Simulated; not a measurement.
Input and command of a calculation (plane waves; scalar-relativistic PAW potentials unless the input names others):

```yaml
crystal:
  lattice:
    - [-4.007907, 4.007907, 3.174321]
    - [4.007907, -4.007907, 3.174321]
    - [4.007907, 4.007907, -3.174321]
  atoms:
    - { symbol: Bi, position: [0.375, 0.6524213507, 0.7774213507] }
    - { symbol: Bi, position: [0.875, 0.5975786493, 0.2225786493] }
    - { symbol: Bi, position: [0.3475786493, 0.125, 0.7225786493] }
    - { symbol: Bi, position: [0.4024213507, 0.625, 0.2774213507] }
    - { symbol: Te, position: [0.0, 0.0, 0.0] }
    - { symbol: Te, position: [0.75, 0.25, 0.5] }
basis:
  ecutwfc: 420
kpoints:
  mp_grid: { grid: [8, 8, 8], kspacing: 0.3 }
hamiltonian:
  xc: pbe
scf:
  occupations: { method: gaussian, width: 0.1 }
  max_iter: 100
output:
  forces: true
  eigenvalues: true
  stress: true
```

```bash
dft run input.yaml --threads 1 --pin off --max-ram 2560MiB --backend cpu --events-out ev --progress --plain --runs-dir out
```

Task: What will the program do with this input?

Result: The program refuses it, because of a mesh typed together with a spacing (kpoints.mp_grid.kspacing: not typed → 0.3). Without that key it is accepted.

Abridged log:
```
Error: invalid value for `kpoints.mp_grid.kspacing`: mutually exclusive with `grid` — set one or the other
```